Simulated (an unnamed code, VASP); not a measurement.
# ZnO (zincite): VASP beside the unnamed code

Aim: how closely do two programs agree when they are given the same cell, functional and k mesh? The cell is taken from a series of runs on this material, whose earlier steps may have relaxed, scaled, displaced or heated it; both programs get it as it stands.

Main program and level: unnamed code; plane waves, with VASP 6.6.1 beside it; dielectric response at PBE and single point at PBE.

### Step 1. Set-up

It takes space group P6_3mc (No. 186, hexagonal). The conventional cell has a = 3.249 Å, b = 3.249 Å, c = 5.206 Å, α = 90.00°, β = 90.00°, γ = 120.00°. Nearest to Zn lie 4 O at 1.97 to 1.98 Å. Nearest to O lie 4 Zn at 1.97 to 1.98 Å. Farther neighbours and most contacts between anions are not listed.

Structure file:

```
Zn O
1.0
     3.24931    0.00000    0.00000
    -1.62465    2.81398    0.00000
     0.00000    0.00000    5.20571
Zn O
2 2
Direct
  0.66667 0.33333 0.00000
  0.33333 0.66667 0.50000
  0.33333 0.66667 0.87901
  0.66667 0.33333 0.37901
```

### Step 2. VASP: dielectric response, PBE

The response to a field tests empty states and converges slowly with the mesh.

Lines of VASP's logs that name or quote its potential files are left out.

The input, INCAR:

```
SYSTEM = ZnO
PREC = Accurate
ENCUT = 520
EDIFF = 1E-08
NELM = 100
ISMEAR = 0
SIGMA = 0.01
LREAL = .FALSE.
ALGO = Normal
GGA = PE
NBANDS = 24
LORBIT = 11
LWAVE = .FALSE.
LCHARG = .FALSE.
KPAR = 2
ISIF = 2
LEPSILON = .TRUE.
```

The input, POSCAR:

```
ZnO
1.0
    3.2493080000      0.0000000000      0.0000000000
   -1.6246540000      2.8139832727      0.0000000000
    0.0000000000      0.0000000000      5.2057090000
Zn O
2 2
Direct
    0.6666666667      0.3333333333      0.0000000000
    0.3333333333      0.6666666667      0.5000000000
    0.3333333333      0.6666666667      0.8790100000
    0.6666666667      0.3333333333      0.3790100000
```

The input, KPOINTS:

```
Automatic mesh
0
Gamma
18 18 8
0 0 0
```

Potentials, in the order of the species: Zn and O (PBE family, release 64).

Started as:

```bash
$ mpirun -np 2 vasp_std
```

Numbers of over 12 decimals in the logs are rounded to 6 here.

The log of the run:

```text
[banner, memory and clock lines left out]
running    2 mpi-ranks, on    1 nodes
 distrk:  each k-point on    1 cores,    2 groups
 distr:  one band on    1 cores,    1 groups

 POSCAR found type information on POSCAR ZnO
 POSCAR found :  2 types and       4 ions
 LDA part: xc-table for (Slater+PW92), standard interpolation
 POSCAR, INCAR and KPOINTS ok, starting setup
 FFT: planning ... GRIDC
 FFT: planning ... GRID_SOFT
 FFT: planning ... GRID
 WAVECAR not read
 entering main loop
       N       E                     dE             d eps       ncg     rms          rms(c)
DAV:   1     0.287005374448E+03    0.28701E+03   -0.18707E+04  8896   0.220E+03
DAV:   2     0.671853619629E+01   -0.28029E+03   -0.26624E+03  9768   0.426E+02
DAV:   3    -0.206393638368E+02   -0.27358E+02   -0.27158E+02 10104   0.140E+02
DAV:   4    -0.210617909088E+02   -0.42243E+00   -0.42219E+00 10296   0.184E+01
DAV:   5    -0.210643696231E+02   -0.25787E-02   -0.25787E-02 10096   0.136E+00    0.147E+01
DAV:   6    -0.176678645261E+02    0.33965E+01   -0.89709E+00 15096   0.667E+01    0.905E+00
DAV:   7    -0.178526973831E+02   -0.18483E+00   -0.27468E+00  9160   0.182E+01    0.537E+00
DAV:   8    -0.178678655231E+02   -0.15168E-01   -0.61128E-01 13400   0.793E+00    0.167E+00
DAV:   9    -0.178149213792E+02    0.52944E-01   -0.12891E-01 13672   0.678E+00    0.313E-01
DAV:  10    -0.178179624720E+02   -0.30411E-02   -0.44567E-02  8952   0.147E+00    0.145E-01
DAV:  11    -0.178179565681E+02    0.59039E-05   -0.94732E-04 12144   0.327E-01    0.293E-02
DAV:  12    -0.178180107267E+02   -0.54159E-04   -0.72924E-05  9960   0.927E-02    0.298E-02
DAV:  13    -0.178180072664E+02    0.34603E-05   -0.18303E-05 12072   0.847E-02    0.111E-02
DAV:  14    -0.178180060855E+02    0.11809E-05   -0.80777E-06 10520   0.348E-02    0.414E-03
DAV:  15    -0.178180055862E+02    0.49927E-06   -0.13454E-06 11832   0.110E-02    0.111E-03
DAV:  16    -0.178180055300E+02    0.56245E-07   -0.13644E-07  9392   0.328E-03    0.980E-04
DAV:  17    -0.178180055134E+02    0.16536E-07   -0.36316E-08  8144   0.206E-03    0.212E-04
DAV:  18    -0.178180055169E+02   -0.35034E-08   -0.64289E-09  4888   0.733E-04
   1 F= -.17818006E+02 E0= -.17818006E+02  d E =-.792896E-18
 Linear response reoptimize wavefunctions to high precision
DAV:   1    -0.178180055259E+02   -0.90004E-08   -0.18946E-09  5112   0.585E-04
DAV:   2    -0.178180055260E+02   -0.60027E-10   -0.20819E-10  4728   0.146E-04
 Linear response G [H, r] |phi>, progress :
  Direction:   1
       N       E                     dE             d eps       ncg     rms
RMM:   1    -0.880834203375E+02   -0.88083E+02    0.37043E+02 18259   0.110E+02
 LRF_COMMUTATOR internal error: the vector H(1)-e(1) S(1) |phi(0)> is not orthog
 onal to |phi(0)> (-1.047150849176545E-004,1.725572809641029E-014)
 LRF_COMMUTATOR internal error: the vector H(1)-e(1) S(1) |phi(0)> is not orthog
 onal to |phi(0)> (1.047150829253662E-004,5.866140906363171E-014)
RMM:   2    -0.930631237260E+02   -0.49797E+01   -0.11369E+01 12945   0.374E+01
 LRF_COMMUTATOR internal error: the vector H(1)-e(1) S(1) |phi(0)> is not orthog
 onal to |phi(0)> (-1.047150849148443E-004,8.298917109073045E-015)
 LRF_COMMUTATOR internal error: the vector H(1)-e(1) S(1) |phi(0)> is not orthog
 onal to |phi(0)> (1.047150829205923E-004,5.388051116383963E-014)
RMM:   3    -0.935472936538E+02   -0.48417E+00   -0.99573E-01 15709   0.738E+00
RMM:   4    -0.935489272911E+02   -0.16336E-02   -0.17194E-02 15082   0.104E+00
RMM:   5    -0.935490916661E+02   -0.16437E-03   -0.10420E-03 16079   0.230E-01
RMM:   6    -0.935490982620E+02   -0.65959E-05   -0.51497E-05 15750   0.421E-02
RMM:   7    -0.935490993649E+02   -0.11029E-05   -0.92186E-06 16053   0.103E-02
RMM:   8    -0.935490989847E+02    0.38016E-06   -0.14598E-06 15451   0.264E-03
RMM:   9    -0.935490990784E+02   -0.93701E-07   -0.77303E-06 11887   0.883E-04
RMM:  10    -0.935490990591E+02    0.19330E-07    0.68060E-06  9794   0.456E-04
RMM:  11    -0.935490990336E+02    0.25522E-07    0.12176E-05  8548   0.347E-04
RMM:  12    -0.935490990607E+02   -0.27079E-07    0.10791E-05  7670   0.330E-04
RMM:  13    -0.935490990335E+02    0.27189E-07   -0.16510E-06  7409   0.320E-04
RMM:  14    -0.935490990591E+02   -0.25684E-07    0.33788E-06  7267   0.323E-04
 Linear response G [H, r] |phi>, progress :
  Direction:   2
       N       E                     dE             d eps       ncg     rms
RMM:   1    -0.931777363319E+02   -0.93178E+02    0.28545E+02 18151   0.108E+02
 LRF_COMMUTATOR internal error: the vector H(1)-e(1) S(1) |phi(0)> is not orthog
 onal to |phi(0)> (-1.046876390719438E-004,-1.319430675827959E-014)
 LRF_COMMUTATOR internal error: the vector H(1)-e(1) S(1) |phi(0)> is not orthog
 onal to |phi(0)> (1.046876402653885E-004,-5.856426454897701E-015)
RMM:   2    -0.987683583257E+02   -0.55906E+01   -0.11095E+01 13132   0.360E+01
 LRF_COMMUTATOR internal error: the vector H(1)-e(1) S(1) |phi(0)> is not orthog
[...]
LRF_COMMUTATOR internal error: the vector H(1)-e(1) S(1) |phi(0)> is not orthog
 onal to |phi(0)> (-1.025981224946331E-004,-1.857281689554569E-013)
 LRF_COMMUTATOR internal error: the vector H(1)-e(1) S(1) |phi(0)> is not orthog
 onal to |phi(0)> (1.013820049993435E-004,6.487865800153259E-016)
 LRF_COMMUTATOR internal error: the vector H(1)-e(1) S(1) |phi(0)> is not orthog
[...]
RMM:   6    -0.498933292390E+00   -0.11920E-06   -0.15706E-07 14429   0.121E-03
RMM:   7    -0.498933331940E+00   -0.39550E-07   -0.59594E-08  8528   0.325E-04
RMM:   8    -0.498933326367E+00    0.55727E-08    0.46478E-08  7168   0.119E-04
 change of polarisation eV/A/(eV/A) component  1 :     0.998    -0.336    -0.135
 dielectric tensor                  component  1 :     4.794    -1.276    -0.515
 Linear response to external field (no local field effect), progress :
  Direction:   2
       N       E                     dE             d eps       ncg     rms          rms(c)
RMM:   1    -0.528904225414E+00   -0.52890E+00   -0.22674E+00 11516   0.471E+00
RMM:   2    -0.607470696465E+00   -0.78566E-01   -0.15142E-02 14578   0.119E+00
RMM:   3    -0.609638644063E+00   -0.21679E-02   -0.18328E-03 15134   0.194E-01
RMM:   4    -0.609668066937E+00   -0.29423E-04   -0.55029E-05 15672   0.301E-02
RMM:   5    -0.609668892132E+00   -0.82520E-06   -0.38874E-06 15804   0.547E-03
RMM:   6    -0.609669037174E+00   -0.14504E-06   -0.50347E-07 14275   0.127E-03
RMM:   7    -0.609669053630E+00   -0.16456E-07   -0.12007E-07  8739   0.351E-04
RMM:   8    -0.609669049914E+00    0.37162E-08   -0.19955E-08  7285   0.126E-04
 change of polarisation eV/A/(eV/A) component  2 :    -0.336     1.219    -0.117
 dielectric tensor                  component  2 :    -1.276     5.636    -0.445
 Linear response to external field (no local field effect), progress :
  Direction:   3
       N       E                     dE             d eps       ncg     rms          rms(c)
RMM:   1    -0.500875209410E+00   -0.50088E+00   -0.22470E+00 11658   0.460E+00
RMM:   2    -0.558637803967E+00   -0.57763E-01   -0.18781E-02 14215   0.112E+00
RMM:   3    -0.560552131657E+00   -0.19143E-02   -0.20670E-03 14798   0.178E-01
RMM:   4    -0.560571592780E+00   -0.19461E-04   -0.37944E-05 15432   0.257E-02
RMM:   5    -0.560572193788E+00   -0.60101E-06   -0.24490E-06 15337   0.447E-03
RMM:   6    -0.560572190789E+00    0.29986E-08   -0.15103E-07 13344   0.979E-04
RMM:   7    -0.560572207381E+00   -0.16592E-07   -0.61618E-08  8107   0.260E-04
RMM:   8    -0.560572203128E+00    0.42534E-08   -0.24679E-09  6901   0.963E-05
 change of polarisation eV/A/(eV/A) component  3 :    -0.136    -0.117     1.121
 dielectric tensor                  component  3 :    -0.515    -0.446     5.262
 Linear response to external field, progress :
  Direction:   1
       N       E                     dE             d eps       ncg     rms          rms(c)
RMM:   1    -0.483772200892E+00   -0.48377E+00   -0.20897E+00 43106   0.464E+00
RMM:   2    -0.552321151579E+00   -0.68549E-01   -0.15326E-02 54531   0.114E+00    0.109E+00
RMM:   3    -0.548604388040E+00    0.37168E-02   -0.52249E-03 54573   0.493E-01    0.629E-01
RMM:   4    -0.567396454364E+00   -0.18792E-01   -0.70585E-03 55711   0.635E-01    0.497E-02
RMM:   5    -0.569914639066E+00   -0.25182E-02   -0.33290E-04 54695   0.133E-01    0.155E-02
RMM:   6    -0.570626283203E+00   -0.71164E-03   -0.18855E-05 59260   0.287E-02    0.643E-03
RMM:   7    -0.570620418020E+00    0.58652E-05   -0.25603E-06 58124   0.855E-03    0.146E-03
RMM:   8    -0.570693287960E+00   -0.72870E-04   -0.26503E-07 59161   0.263E-03    0.398E-04
RMM:   9    -0.570689682306E+00    0.36057E-05   -0.74960E-08 57605   0.592E-04    0.442E-05
RMM:  10    -0.570689498797E+00    0.18351E-06    0.18672E-08 47795   0.136E-04    0.189E-05
RMM:  11    -0.570689464884E+00    0.33913E-07   -0.68497E-09 28334   0.546E-05    0.310E-06
 change of polarisation eV/A/(eV/A) component  1 :     1.079    -0.053     0.000
 dielectric tensor                  component  1 :     5.104    -0.203     0.000
 Linear response to external field, progress :
  Direction:   2
       N       E                     dE             d eps       ncg     rms          rms(c)
RMM:   1    -0.484103100432E+00   -0.48410E+00   -0.20930E+00 43097   0.462E+00
RMM:   2    -0.552313102784E+00   -0.68210E-01   -0.15238E-02 54504   0.114E+00    0.109E+00
RMM:   3    -0.548604195992E+00    0.37089E-02   -0.51433E-03 54438   0.493E-01    0.629E-01
RMM:   4    -0.567413399849E+00   -0.18809E-01   -0.71005E-03 55872   0.637E-01    0.499E-02
RMM:   5    -0.569647352785E+00   -0.22340E-02   -0.31683E-04 54052   0.130E-01    0.195E-02
RMM:   6    -0.570614777665E+00   -0.96742E-03   -0.24624E-05 58969   0.356E-02    0.658E-03
RMM:   7    -0.570612111685E+00    0.26660E-05   -0.10612E-06 58636   0.606E-03    0.342E-03
RMM:   8    -0.570676117154E+00   -0.64005E-04   -0.69031E-07 57591   0.515E-03    0.456E-04
RMM:   9    -0.570694968019E+00   -0.18851E-04    0.56401E-08 59534   0.107E-03    0.196E-04
RMM:  10    -0.570688963658E+00    0.60044E-05    0.42924E-08 52824   0.259E-04    0.261E-05
RMM:  11    -0.570689114190E+00   -0.15053E-06    0.33795E-08 37395   0.768E-05    0.108E-05
RMM:  12    -0.570689027934E+00    0.86256E-07   -0.11385E-08 28672   0.533E-05    0.132E-06
 change of polarisation eV/A/(eV/A) component  2 :    -0.112     1.079    -0.000
 dielectric tensor                  component  2 :    -0.426     5.104    -0.000
 Linear response to external field, progress :
  Direction:   3
       N       E                     dE             d eps       ncg     rms          rms(c)
RMM:   1    -0.500875209413E+00   -0.50088E+00   -0.22470E+00 11658   0.460E+00
RMM:   2    -0.558638153986E+00   -0.57763E-01   -0.18785E-02 14209   0.112E+00    0.108E+00
RMM:   3    -0.556458070522E+00    0.21801E-02   -0.48158E-03 14614   0.452E-01    0.621E-01
RMM:   4    -0.575375033419E+00   -0.18917E-01   -0.54156E-03 14787   0.563E-01    0.464E-02
RMM:   5    -0.576985913620E+00   -0.16109E-02   -0.16757E-04 13944   0.999E-02    0.238E-02
RMM:   6    -0.578353235080E+00   -0.13673E-02   -0.40231E-05 15182   0.460E-02    0.615E-03
RMM:   7    -0.578425926590E+00   -0.72692E-04   -0.10401E-06 15122   0.772E-03    0.156E-03
RMM:   8    -0.578503287858E+00   -0.77361E-04    0.88625E-09 15446   0.277E-03    0.413E-04
RMM:   9    -0.578506065322E+00   -0.27775E-05    0.74561E-08 15720   0.742E-04    0.182E-04
RMM:  10    -0.578507634266E+00   -0.15689E-05   -0.39325E-09 14317   0.374E-04    0.317E-05
RMM:  11    -0.578508106854E+00   -0.47259E-06   -0.29847E-08  8045   0.597E-05    0.130E-05
RMM:  12    -0.578507898109E+00    0.20874E-06   -0.40622E-08  8419   0.629E-05    0.303E-06
 change of polarisation eV/A/(eV/A) component  3 :    -0.135    -0.116     1.097
 dielectric tensor                  component  3 :    -0.512    -0.443     5.169
 Born effective charges drift removed
```

Parts of OUTCAR (step 2):

```text
ion  position               nearest neighbor table
   1  0.667  0.333  0.000-   4 1.97   3 1.98   3 1.98   3 1.98
   2  0.333  0.667  0.500-   3 1.97   4 1.98   4 1.98   4 1.98
   3  0.333  0.667  0.879-   2 1.97   1 1.98   1 1.98   1 1.98
   4  0.667  0.333  0.379-   1 1.97   2 1.98   2 1.98   2 1.98

  LATTYP: Found a hexagonal cell.
 ALAT       =     3.2493080000
 C/A-ratio  =     1.6020977390

 Subroutine GETGRP returns: Found 12 space group operations
 (whereof  6 operations were pure point group operations)

The static configuration has the point symmetry C_3v.
 The point group associated with its full space group is C_6v.

 Found    185 irreducible k-points:

   k-points           NKPTS =    185   k-points in BZ     NKDIM =    185   number of bands    NBANDS=     24

   dimension x,y,z NGX =    24 NGY =   24 NGZ =   40
   dimension x,y,z NGXF=    48 NGYF=   48 NGZF=   80

   ENCUT  =  520.0 eV  38.22 Ry    6.18 a.u.   6.04  6.04  9.68*2*pi/ulx,y,z

   NELECT =      36.0000    total number of electrons

 k-points in reciprocal lattice and weights: Automatic mesh
   0.00000000  0.00000000  0.00000000       0.000
   0.05555556  0.00000000  0.00000000       0.002
   0.11111111  0.00000000  0.00000000       0.002
   0.16666667  0.00000000  0.00000000       0.002
   0.22222222  0.00000000  0.00000000       0.002
   0.27777778 -0.00000000  0.00000000       0.002
   0.33333333  0.00000000  0.00000000       0.002
   0.38888889  0.00000000  0.00000000       0.002
   0.44444444  0.00000000  0.00000000       0.002
[...]
0.33333333  0.27777778  0.50000000       0.005
   0.33333333  0.33333333  0.50000000       0.001

 average (electrostatic) potential at core
       1 -35.8013       2 -35.8013       3 -73.1452       4 -73.1452

  Total        1.6203856      1.6203856      2.1494895      0.0000000     -0.0000000      0.0000000
  in kB       54.5427064     54.5427064     72.3525157      0.0000000     -0.0000000      0.0000000
  external PRESSURE =      60.4793095 kB  Pullay stress =       0.0000000 kB

  energy-cutoff  :      520.00
  volume of cell :       47.60
      direct lattice vectors                 reciprocal lattice vectors
     3.249308000  0.000000000  0.000000000     0.307757836  0.177684070  0.000000000
    -1.624654000  2.813983273  0.000000000     0.000000000  0.355368139  0.000000000
     0.000000000  0.000000000  5.205709000     0.000000000  0.000000000  0.192096792

 POSITION                                       TOTAL-FORCE (eV/Angst)
 -----------------------------------------------------------------------------------
      1.62465      0.93799      0.00000         0.000000      0.000000     -0.074954
     -0.00000      1.87599      2.60285         0.000000     -0.000000     -0.074954
     -0.00000      1.87599      4.57587        -0.000000      0.000000      0.074954
      1.62465      0.93799      1.97302        -0.000000      0.000000      0.074954
 -----------------------------------------------------------------------------------
    total drift:                               -0.000000     -0.000000     -0.000163

 MACROSCOPIC STATIC DIELECTRIC TENSOR (including local field effects in DFT)
 ------------------------------------------------------
           5.103785    -0.000000     0.000000
           0.000000     5.103785     0.000000
           0.000000    -0.000000     5.169311
 ------------------------------------------------------

 PIEZOELECTRIC TENSOR (including local field effects)  for field in x, y, z        (C/m^2)
          XX          YY          ZZ          XY          YZ          ZX
  --------------------------------------------------------------------------------
  x     0.00000     0.00000     0.00000     0.00000     0.00000     0.39809
  y     0.00000    -0.00000     0.00000     0.00000     0.39809     0.00000
  z     0.37632     0.37632    -0.76205     0.00000     0.00000     0.00000

 BORN EFFECTIVE CHARGES (including local field effects) (in |e|, cummulative output)
 ---------------------------------------------------------------------------------
 ion    1
    1     2.10263     0.00000     0.00000
    2     0.00000     2.10263     0.00000
    3     0.00000    -0.00000     2.15325
 ion    2
    1     2.10263     0.00000    -0.00000
    2     0.00000     2.10263     0.00000
    3     0.00000     0.00000     2.15325
 ion    3
    1    -2.10263     0.00000     0.00000
    2     0.00000    -2.10263     0.00000
    3     0.00000    -0.00000    -2.15325
 ion    4
    1    -2.10263    -0.00000    -0.00000
    2     0.00000    -2.10263     0.00000
    3     0.00000     0.00000    -2.15325
```

With a direct gap this small, the dielectric response converges slowly with the mesh, so tensor and charges are uncertain; a mesh that holds the point of the least gap tends to give too large a tensor.

(Part 1 of 2 ends here.)

[Lines on the potential files, build, host, timing and source positions are cut from VASP's logs without a mark.]

[Logs are printed without paths, hosts, clocks, repeated set-up lines and the standing remarks that a program may print on its own settings, such as how far it seeks lower states.]

[Hosts, paths, dates, database ids (printed as entryN), source tags and the programs' standing remarks are cut or masked in the printed files.]
